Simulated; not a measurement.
# Ti5Al2C3: convergence and cost

One table from this session's results is given with a row withheld; the runs are named, their logs left out.

Program: an electronic-structure code. Level of theory: DFT PBE, scalar-relativistic, plane waves, PAW. These are calculated values, not measurements.

4 further runs of the same task are left out: 3 for a known fault of the program, 1 set aside as unsound or not needed. Runs told in other sessions of the task aren't counted.

## The structure to begin with

Symmetry: R-3m, No. 166, trigonal system. The conventional cell has a = 3.073 Å, b = 3.073 Å, c = 48.619 Å, α = 90.00°, β = 90.00°, γ = 120.00°. Ti (site symmetry -3m) is surrounded by 6 C at 2.20 Å. Around Ti (site symmetry 3m) lie 3 C at 2.07 Å. Around Ti (site symmetry 3m) lie 3 C at 2.11 Å. Around Al (site symmetry 3m) lie 6 Ti at 2.90 to 2.92 Å and 6 Al at 3.07 Å. C (site symmetry 3m) is surrounded by 6 Ti at 2.07 to 2.20 Å. C (site symmetry -3m) is surrounded by 6 Ti at 2.11 Å.

As a file:

```cif
data_structure
_symmetry_space_group_name_H-M 'R-3m:H'
_symmetry_Int_Tables_number 166
_cell_length_a 3.0731
_cell_length_b 3.0731
_cell_length_c 48.6188
_cell_angle_alpha 90.000
_cell_angle_beta 90.000
_cell_angle_gamma 120.000
_cell_volume 397.65
loop_
_atom_site_label
_atom_site_type_symbol
_atom_site_symmetry_multiplicity
_atom_site_Wyckoff_symbol
_atom_site_fract_x
_atom_site_fract_y
_atom_site_fract_z
_atom_site_occupancy
Ti1 Ti 3 b 0.66667 0.33333 0.83333 1
Ti2 Ti 6 c 0.00000 0.00000 0.78481 1
Ti3 Ti 6 c 0.00000 0.00000 0.69015 1
Al1 Al 6 c 0.66667 0.33333 0.92943 1
C1 C 6 c 0.00000 0.00000 0.86002 1
C2 C 3 a 0.00000 0.00000 0.00000 1
```

The structure comes from the Materials Project (structure only); it is used as listed.

## The base run, which the others are set against

Contents of input.yaml:

```yaml
crystal:
  lattice:
    - [1.5365681492, 0.8871380346, 16.2062720596]
    - [-1.5365681492, 0.8871380346, 16.2062720596]
    - [0.0, -1.7742760691, 16.2062720596]
  atoms:
    - { symbol: Ti, position: [0.5, 0.5, 0.5] }
    - { symbol: Ti, position: [0.784806, 0.784806, 0.784806] }
    - { symbol: Ti, position: [0.690151, 0.690151, 0.690151] }
    - { symbol: Ti, position: [0.309849, 0.309849, 0.309849] }
    - { symbol: Ti, position: [0.215194, 0.215194, 0.215194] }
    - { symbol: Al, position: [0.596098, 0.596098, 0.596098] }
    - { symbol: Al, position: [0.403902, 0.403902, 0.403902] }
    - { symbol: C, position: [0.860022, 0.860022, 0.860022] }
    - { symbol: C, position: [0.139978, 0.139978, 0.139978] }
    - { symbol: C, position: [0.0, 0.0, 0.0] }
basis:
  ecutwfc: 420
kpoints:
  mp_grid: { grid: [12, 12, 12] }
hamiltonian:
  xc: pbe
scf:
  occupations: { method: gaussian, width: 0.1 }
output:
  forces: true
  stress: true
  eigenvalues: true
  populations: true
```

It was run beforehand and gave: -1433.3698 eV/atom at zero smearing, pressure 0.36 GPa, largest force 0.172 eV/Å, no gap on the mesh, in 8 SCF cycles and 58 s.

Set-up of the first run:

Contents of input.yaml:

```yaml
crystal:
  lattice:
    - [1.5365681492, 0.8871380346, 16.2062720596]
    - [-1.5365681492, 0.8871380346, 16.2062720596]
    - [0.0, -1.7742760691, 16.2062720596]
  atoms:
    - { symbol: Ti, position: [0.5, 0.5, 0.5] }
    - { symbol: Ti, position: [0.784806, 0.784806, 0.784806] }
    - { symbol: Ti, position: [0.690151, 0.690151, 0.690151] }
    - { symbol: Ti, position: [0.309849, 0.309849, 0.309849] }
    - { symbol: Ti, position: [0.215194, 0.215194, 0.215194] }
    - { symbol: Al, position: [0.596098, 0.596098, 0.596098] }
    - { symbol: Al, position: [0.403902, 0.403902, 0.403902] }
    - { symbol: C, position: [0.860022, 0.860022, 0.860022] }
    - { symbol: C, position: [0.139978, 0.139978, 0.139978] }
    - { symbol: C, position: [0.0, 0.0, 0.0] }
basis:
  ecutwfc: 420
kpoints:
  mp_grid: { grid: [1, 1, 1] }
hamiltonian:
  xc: pbe
scf:
  occupations: { method: gaussian, width: 0.1 }
output:
  forces: true
  stress: true
  eigenvalues: true
```

Command:

```console
dft run input.yaml --threads 2 --pin off --max-ram 5120MiB --backend cpu --events-out ev --progress --plain --runs-dir out
```

Steps of the session up to this table: K-point mesh: 1×1×1; K-point mesh: 3×3×3; K-point mesh set to 6×6×6; K-point mesh set to 18×18×18.

One table of the session follows, with a row left open; its other results are not shown here.

| mesh | ΔE (meV/atom) | pressure (GPa) | largest change of a force component (eV/Å) |
| --- | --- | --- | --- |
| 1×1×1 | -60.5 | 4.17 | 9.119 |
| 3×3×3 | ? | ? | ? |
| 6×6×6 | -1.31 | 0.43 | 0.061 |
| 12×12×12 | 0.61 | 0.36 | 0.017 |
| 18×18×18 | 0.00 | 0.36 | 0.000 |

Q: Estimate the row for 3×3×3 from the others.

**Answer.** ΔE (meV/atom): 12.1; pressure (GPa): 0.07; largest change of a force component (eV/Å): 0.233. In the column «ΔE (meV/atom)» it is the highest.

Limits of these values: The error changes sign along the series, since a k mesh isn't variational, and a metal needs dense meshes to resolve its Fermi surface.

Run times: 6 of the runs behind this (PBE single point; inputs of 10 atoms) took 2.1 s to 2.1 min of wall time each (median 7.6 s), on 2 threads of Arm Neoverse N1 or Intel Xeon at 2.7 GHz. The hosts were shared, so the times are rough. The program was a development build.
